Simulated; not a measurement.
Crystal: MgI2.

```
CELL_PARAMETERS angstrom
4.14000 0.00000 0.00000
-2.07000 3.58535 0.00000
0.00000 0.00000 6.88000
ATOMIC_POSITIONS crystal
I 0.66667 0.33333 0.75000
I 0.33333 0.66667 0.25000
Mg 0.00000 0.00000 0.00000
```

* Program: an electronic-structure code
* Task: relaxation of cell and atoms
* Functional: BLYP
* Potentials or basis: built-in PAW
* Cutoff: 420 eV (not typed: the program's choice for these potentials)
* k mesh: 8 × 8 × 4
* Occupations: fermi-dirac, width 0.05 eV
* Spin: no spin polarisation

At the start: volume 34.04 Å³/atom.

How do energy, volume and symmetry change on relaxing?

It ends after 20 steps and the volume is 52.64 Å³/atom (+54.7 %); space group P-3m1 (No. 164, to 0.05 Å).

The path:
| step | energy change (eV) | largest force (eV/Å) | volume (Å³) |
| --- | --- | --- | --- |
| 1 | 0.0000 | 0.1900 | 102.12 |
| 2 | -0.1044 | 0.3490 | 115.34 |
| 3 | -0.1329 | 0.1399 | 121.40 |
| 4 | -0.1470 | 0.0356 | 121.12 |
| 5 | -0.1591 | 0.0045 | 126.10 |
| 6 | -0.1603 | 0.0080 | 127.15 |
| 7 | -0.1604 | 0.0002 | 126.69 |
| 8 | -0.1685 | 0.0005 | 126.69 |
| 9 | -0.1727 | 0.0019 | 129.54 |
| 10 | -0.1783 | 0.0133 | 135.00 |
| 11 | -0.1814 | 0.0012 | 140.28 |
| 12 | -0.1810 | 0.0192 | 144.19 |
| 13 | -0.1816 | 0.0001 | 142.22 |
| 14 | -0.1816 | 0.0025 | 142.56 |
| 15 | -0.1848 | 0.0025 | 142.56 |
| 16 | -0.1862 | 0.0006 | 145.59 |
| 17 | -0.1880 | 0.0136 | 150.94 |
| 18 | -0.1887 | 0.0076 | 156.19 |
| 19 | -0.1886 | 0.0015 | 157.93 |
| 20 | -0.1906 | 0.0014 | 157.93 |

Final structure:
```
I Mg
1.0
     4.31147    0.00000    0.00000
    -2.15573    3.73384    0.00000
     0.00000    0.00000    9.81058
I Mg
2 1
Direct
  0.66667 0.33333 0.82954
  0.33333 0.66667 0.17046
  0.00000 0.00000 0.00000
```

Caveat: the volume moved by over 15 %; the plane-wave basis is chosen anew once the cell has moved, so the energies of steps on either side of that aren't comparable; this functional lacks dispersion, which binds the layers, so the pressure and a relaxed spacing across them are unreliable, and here the layers came unbound; the PAW data sets come from PBE, with cores solved anew for the run's functional, which leaves a small shift of forces and pressure.

The BLYP cell relaxation behind this (3 atoms in its input) took 65 s of wall time on 2 threads of Arm Neoverse V2, with a peak memory of 0.48 GiB. The command was `dft run input.yaml --threads 2 --pin off --max-ram 5632MiB --backend cpu --events-out ev --progress --plain --runs-dir out`. The host was shared with other jobs. The program was a development build.
